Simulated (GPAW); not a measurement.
Write an ASE script for GPAW 26.7.0 that does the following.

- Task: single point
- Functional: TB-mBJ
- Potentials or basis: GPAW PAW data sets for LDA (gpaw-data 1.2.1)
- Cutoff: 600 eV
- Basis: pw
- k mesh: 6 × 6 × 6
- Occupations: fermi-dirac, width 0.05 eV
- Spin: no spin polarisation
- Ranks: 4
- Maxiter: 150

Crystal: GaGeTe.

```
Te Ge Ga
1.0
     2.03608    1.17553   12.00491
    -2.03608    1.17553   12.00491
     0.00000   -2.35107   12.00491
Te Ge Ga
2 2 2
Cartesian
  0.0000 0.0000 31.9222
  0.0000 0.0000 4.0925
  0.0000 0.0000 24.4095
  0.0000 0.0000 11.6053
  0.0000 0.0000 26.8456
  0.0000 0.0000 9.1691
```

The cell is a database's computed one.

The input as run:

run.py

```python
from ase import Atoms
from ase.dft.bandgap import bandgap
from ase.io import write
from ase.parallel import parprint
from gpaw import GPAW, PW

atoms = Atoms(['Te', 'Te', 'Ge', 'Ge', 'Ga', 'Ga'],
              cell=[[2.0360825463, 1.1755328062, 12.0049082522],
                    [-2.0360825463, 1.1755328062, 12.0049082522],
                    [0.0, -2.3510656124, 12.0049082522]],
              scaled_positions=[[0.88636525, 0.88636525, 0.88636525],
                                [0.11363475, 0.11363475, 0.11363475],
                                [0.67776313, 0.67776313, 0.67776313],
                                [0.32223687, 0.32223687, 0.32223687],
                                [0.74540703, 0.74540703, 0.74540703],
                                [0.25459297, 0.25459297, 0.25459297]],
              pbc=True)

calc = GPAW(mode=PW(600),
            xc='TB09',
            kpts={'size': (6, 6, 6), 'gamma': True},
            occupations={'name': 'fermi-dirac', 'width': 0.05},
            nbands=27,
            convergence={'density': 1e-05, 'energy': 1e-05},
            eigensolver='cg',
            maxiter=150,
            txt='gpaw.txt')
atoms.calc = calc
energy = atoms.get_potential_energy()
calc.write('gs.gpw')
write('result.traj', atoms)
parprint('Fermi level:', round(calc.get_fermi_level(), 4), 'eV')
parprint(f'Gap: {bandgap(calc)[0]:.4f} eV, direct: {bandgap(calc, direct=True)[0]:.4f} eV')
```

Potentials or basis: GPAW PAW data sets for LDA (gpaw-data 1.2.1), pw.

Command:

```console
$ OMP_NUM_THREADS=1 mpirun -n 4 gpaw python run.py
```

Results of the run:

* Band gap on the k mesh: 0.96 eV, direct

Caveat: a model potential gives levels but no total energy; spin-orbit coupling is left out, which moves the levels of the heavy elements.

It took 5.6 min on 4 MPI ranks on Arm Neoverse V2, on a shared host, peak memory 0.87 GiB a rank.
